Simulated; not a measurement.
Input and command of a plane-wave DFT calculation:

```yaml
crystal:
  lattice:
    - [0.0, 3.3495631519, 3.3495631519]
    - [3.3495631519, 0.0, 3.3495631519]
    - [3.3495631519, 3.3495631519, 0.0]
  atoms:
    - { symbol: Ti, position: [0.5, 0.5, 0.5], spin: -0.26 }
    - { symbol: Ti, position: [0.75, 0.75, 0.75], spin: -0.26 }
    - { symbol: Co, position: [0.125, 0.125, 0.125], spin: 0.66 }
    - { symbol: Co, position: [0.625, 0.125, 0.125], spin: 0.66 }
    - { symbol: Co, position: [0.125, 0.125, 0.625], spin: 0.66 }
    - { symbol: Co, position: [0.125, 0.625, 0.125], spin: 0.66 }
basis:
  ecutwfc: 420
kpoints:
  mp_grid: { grid: [10, 10, 10] }
hamiltonian:
  xc: pbe
scf:
  occupations: { method: gaussian, width: 0.2 }
output:
  forces: true
  stress: true
  eigenvalues: true
  populations: true
magnetization:
  spin_polarized: true
```

```bash
dft run input.yaml --threads 2 --pin off --max-ram 7168MiB --backend cpu --events-out ev --progress --plain --runs-dir out
```

Processor: Intel(R) Xeon(R) Processor @ 2.70GHz, 2 threads, on a host shared with other jobs.

Q: Estimate time, memory and problem size.

A: About 27 s on 2 threads of Intel(R) Xeon(R) Processor @ 2.70GHz (shared host), peak memory 0.66 GiB. It solves 58 bands at 47 k points (the mesh reduced by the symmetry that the task leaves, which can be less than the crystal's) with about 1459 plane waves, in 14 SCF iterations.
